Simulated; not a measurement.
MnO: the effect of fixed moment

Crystal: MnO.

```
Mn O
1.0
     0.00000    2.22391    2.22391
     2.22391    0.00000    2.22391
     2.22391    2.22391    0.00000
Mn O
1 1
Direct
  0.00000 0.00000 0.00000
  0.50000 0.50000 0.50000
```

The cell is a database's computed one.

Alike in all runs:

- Program: an electronic-structure code
- Task: single point
- Functional: PBE
- Potentials or basis: built-in PAW
- Cutoff: 420 eV (not typed: the program's choice for these potentials)
- k mesh: 9 × 9 × 9
- Occupations: fermi-dirac, width 0.05 eV

Question: One run gave: energy over the lowest run 84.5 meV/atom; pressure -12.8 GPa. Which fixed moment did it use?
A. 5
B. 0
C. 2
D. 3
E. 4

Answer: E.

```csv
fixed moment,spin,starting moments,energy over the lowest run (meV/atom),pressure (GPa)
0,"collinear spin, program default start",-,1067.6,-34.0
1,"collinear spin, ferromagnetic start","[1.0, 0.0] μB",864.0,-25.0
2,"collinear spin, ferromagnetic start","[2.0, 0.0] μB",705.0,-29.6
3,"collinear spin, ferromagnetic start","[3.0, 0.0] μB",378.0,-23.4
4,"collinear spin, ferromagnetic start","[4.0, 0.0] μB",84.5,-12.8
5,"collinear spin, ferromagnetic start","[5.0, 0.0] μB",0.0,4.7
6,"collinear spin, ferromagnetic start","[6.0, 0.0] μB",1793.7,37.4
8,"collinear spin, ferromagnetic start","[8.0, 0.0] μB",7013.6,118.7
```

Caveats: the total moment is fixed, so each spin has its own Fermi level; the thresholds are loose for stress; a cell with one magnetic atom can't hold antiferromagnetic order, which such compounds often take (some runs); the pressure on the cell as given is tens of GPa (some runs).

Timing: 8 timed runs behind this (PBE single point; inputs of 2 atoms) took 0.78 to 5.9 s of wall time each (median 1.1 s), on 2 threads of Arm Neoverse V2. Launch command: `dft run input.yaml --threads 2 --pin off --max-ram 5632MiB --backend cpu --events-out ev --progress --plain --runs-dir out`. The hosts were shared with other jobs. The program was a development build.
